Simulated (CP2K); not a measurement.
**YTe under changes of volume**

One of the cells (28.094 Å³/atom); the others are scaled copies at fixed shape and fractional positions:

```
CELL_PARAMETERS angstrom
4.29921 0.00000 0.00000
2.14960 3.72322 0.00000
2.14960 1.24107 3.51029
ATOMIC_POSITIONS crystal
Te 0.00000 0.00000 0.00000
Y 0.50000 0.50000 0.50000
```

```yaml
Program: CP2K 2026.2
Functional: r2SCAN
Potentials_or_basis: POTENTIAL_UZH Te GTH-SCAN-q6, Y GTH-SCAN-q11; TZVP-MOLOPT-SCAN-GTH basis
Density_cutoff: 9184 eV
k_mesh: 8 × 8 × 8
Occupations: fermi-dirac, width 0.0259 eV
Spin: no spin polarisation
```

| volume (Å³/atom) | energy over the lowest point (meV/atom) | pressure (GPa) |
| --- | --- | --- |
| 26.409 | 67.94 | 8.4 |
| 26.971 | 41.95 | 6.4 |
| 27.533 | 22.81 | 4.5 |
| 28.094 | ? | ? |
| 28.656 | 2.41 | 1.4 |
| 29.218 | 0.00 | 0.0 |
| 29.780 | 2.10 | -1.2 |

Q: What does the run at 28.094 Å³/atom give?

A: Energy over the lowest point 9.83 meV/atom; pressure 2.9 GPa.

Worked out: A Birch-Murnaghan fit of order 3 (a polynomial in V^(-2/3)) to the other rows has its minimum at 29.23 Å³/atom with B0 = V·E''(V) = 67 GPa and B' = 4.3. It gives 9.85 meV/atom at 28.094 Å³/atom, against the run's 9.83, and -dE/dV = 2.9 GPa, against 2.9.

Energies are extrapolated to zero smearing.

Caveats: the basis of atomic orbitals isn't converged, which shifts pressures, moduli and gaps.

Time and hardware: 7 timed runs behind this (r2SCAN single point; inputs of 2 atoms) took 2.4 to 3.2 min of wall time each (median 2.9 min), on one thread of Arm Neoverse V1. Launch command: `OMP_NUM_THREADS=1 cp2k.psmp -i yte_eos.inp -o yte_eos.out`. The hosts were shared with other jobs, which can slow a run.
